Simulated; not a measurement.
Does relaxation matter for the field gradients of LiAlSiO₄?

Start: a COD entry.

Space group R3:H (No. 146); a = 13.5320, c = 9.0440 Å, γ = 120.00°.

| site | Wyckoff | site symmetry | x | y | z |
| --- | --- | --- | --- | --- | --- |
| Li1 | 9b | 1 | 0.9828 | 0.1889 | 0.2514 |
| Li4 | 9b | 1 | 0.0208 | 0.8117 | 0.7535 |
| Al7 | 9b | 1 | 0.1363 | 0.4517 | 0.5842 |
| Al10 | 9b | 1 | 0.7916 | 0.9886 | 0.4175 |
| Si13 | 9b | 1 | 0.8634 | 0.5464 | 0.4164 |
| Si16 | 9b | 1 | 0.2089 | 0.0108 | 0.5829 |
| O19 | 9b | 1 | 0.9138 | 0.1234 | 0.4429 |
| O22 | 9b | 1 | 0.0989 | 0.8828 | 0.5651 |
| O25 | 9b | 1 | 0.9339 | 0.1342 | 0.7400 |
| O28 | 9b | 1 | 0.0658 | 0.8659 | 0.2431 |
| O31 | 9b | 1 | 0.2289 | 0.7787 | 0.7297 |
| O34 | 9b | 1 | 0.7630 | 0.2139 | 0.2796 |
| O37 | 9b | 1 | 0.0024 | 0.3247 | 0.5843 |
| O40 | 9b | 1 | 0.9879 | 0.6629 | 0.4165 |

One atom of each set is listed; the run and its k-mesh use a cell of 42 atoms with edges of 8.37, 8.37, 8.37 Å.

Level of theory: DFT, PBE, plane waves and PAW, scalar-relativistic, 420 eV cutoff, Γ-centred 4×4×4 k-points, Fermi–Dirac smearing 0.02 eV.

The largest force at the start is 0.43 eV/Å. Relaxing the ions at fixed cell moves them by 0.029 Å at most (atom 33, O) and 0.017 Å rms.

```json
{"site": "Al7", "moved (Å)": "0.006", "first shell before": "4 O at 1.75–1.78 Å", "first shell after": "4 O at 1.76–1.78 Å", "V_zz before (10²¹ V/m²)": "-0.84", "η before": "0.89"}
{"site": "Al10", "moved (Å)": "0.002", "first shell before": "4 O at 1.75–1.77 Å", "first shell after": "4 O at 1.76–1.77 Å", "V_zz before (10²¹ V/m²)": "-0.78", "η before": "0.96"}
{"site": "Si13", "moved (Å)": "0.006", "first shell before": "4 O at 1.63–1.64 Å", "first shell after": "4 O at 1.64–1.65 Å", "V_zz before (10²¹ V/m²)": "-0.55", "η before": "0.93"}
{"site": "Si16", "moved (Å)": "0.007", "first shell before": "4 O at 1.62–1.64 Å", "first shell after": "4 O at 1.63–1.65 Å", "V_zz before (10²¹ V/m²)": "-0.81", "η before": "0.97"}
{"site": "O22", "moved (Å)": "0.025", "first shell before": "1 Si at 1.63 Å, 1 Al at 1.75 Å, 1 Li at 1.98 Å", "first shell after": "1 Si at 1.64 Å, 1 Al at 1.76 Å, 1 Li at 1.95 Å", "V_zz before (10²¹ V/m²)": "6.22", "η before": "0.52"}
{"site": "O25", "moved (Å)": "0.025", "first shell before": "1 Si at 1.64 Å, 1 Al at 1.78 Å, 1 Li at 2.02 Å", "first shell after": "1 Si at 1.65 Å, 1 Al at 1.78 Å, 1 Li at 2.01 Å", "V_zz before (10²¹ V/m²)": "6.12", "η before": "0.70"}
{"site": "O28", "moved (Å)": "0.021", "first shell before": "1 Si at 1.64 Å, 1 Al at 1.77 Å, 1 Li at 1.98 Å", "first shell after": "1 Si at 1.65 Å, 1 Al at 1.77 Å, 1 Li at 1.95 Å", "V_zz before (10²¹ V/m²)": "6.23", "η before": "0.64"}
{"site": "O31", "moved (Å)": "0.029", "first shell before": "1 Si at 1.63 Å, 1 Al at 1.75 Å, 1 Li at 2.04 Å", "first shell after": "1 Si at 1.64 Å, 1 Al at 1.76 Å, 1 Li at 2.00 Å", "V_zz before (10²¹ V/m²)": "6.35", "η before": "0.62"}
{"site": "O34", "moved (Å)": "0.022", "first shell before": "1 Si at 1.63 Å, 1 Al at 1.76 Å, 1 Li at 2.00 Å", "first shell after": "1 Si at 1.64 Å, 1 Al at 1.77 Å, 1 Li at 2.00 Å", "V_zz before (10²¹ V/m²)": "6.70", "η before": "0.48"}
{"site": "O37", "moved (Å)": "0.005", "first shell before": "1 Si at 1.63 Å, 1 Al at 1.77 Å, 1 Li at 1.95 Å", "first shell after": "1 Si at 1.64 Å, 1 Al at 1.77 Å, 1 Li at 1.94 Å", "V_zz before (10²¹ V/m²)": "6.29", "η before": "0.67"}
```

**Question.** What are V_zz and η after the relaxation?

**Answer.** 

```json
{"site": "Al7", "V_zz after": "-0.84", "η after": "0.97", "change of V_zz": "0.00"}
{"site": "Al10", "V_zz after": "-0.73", "η after": "0.95", "change of V_zz": "+0.05"}
{"site": "Si13", "V_zz after": "0.56", "η after": "0.93", "change of V_zz": "–"}
{"site": "Si16", "V_zz after": "-0.80", "η after": "0.95", "change of V_zz": "+0.01"}
{"site": "O22", "V_zz after": "6.38", "η after": "0.52", "change of V_zz": "+0.16"}
{"site": "O25", "V_zz after": "6.29", "η after": "0.70", "change of V_zz": "+0.17"}
{"site": "O28", "V_zz after": "6.35", "η after": "0.65", "change of V_zz": "+0.12"}
{"site": "O31", "V_zz after": "6.47", "η after": "0.63", "change of V_zz": "+0.12"}
{"site": "O34", "V_zz after": "6.85", "η after": "0.49", "change of V_zz": "+0.15"}
{"site": "O37", "V_zz after": "6.46", "η after": "0.66", "change of V_zz": "+0.17"}
```

The largest change of V_zz along a kept axis is on O25, from 6.12 to 6.29. In per cent, |V_zz| changes by -7 to 0 on Al, -1 on Si, +2 to +3 on O (all sites that start above 0.5, bar those whose gradient vanishes or changes sign or whose main axis turns by over 40°). On Si13, Li1 (not all in the table) the largest principal value lies along another axis in the second run, so the two V_zz can't be compared directly. The table leaves out 4 of the 14 sites, with |V_zz| up to 6.65; their tensors move by 0.19 at most along any direction. The statements above cover all sites.

With these PAW files V_zz is typically within 2 to 3 % of all-electron values, but misses above 10 % occur on Li.

Time and hardware: of two timed runs behind this (inputs of 42 atoms), the shorter needed 2.9 min of wall time and the longer 6.3 min, on one thread of Arm Neoverse V2. Launch command: `dft run input.yaml --threads 1 --pin off --max-ram 3072MiB --backend cpu --events-out ev --progress --plain --runs-dir out`. The hosts were shared with other jobs. The program was a development build.
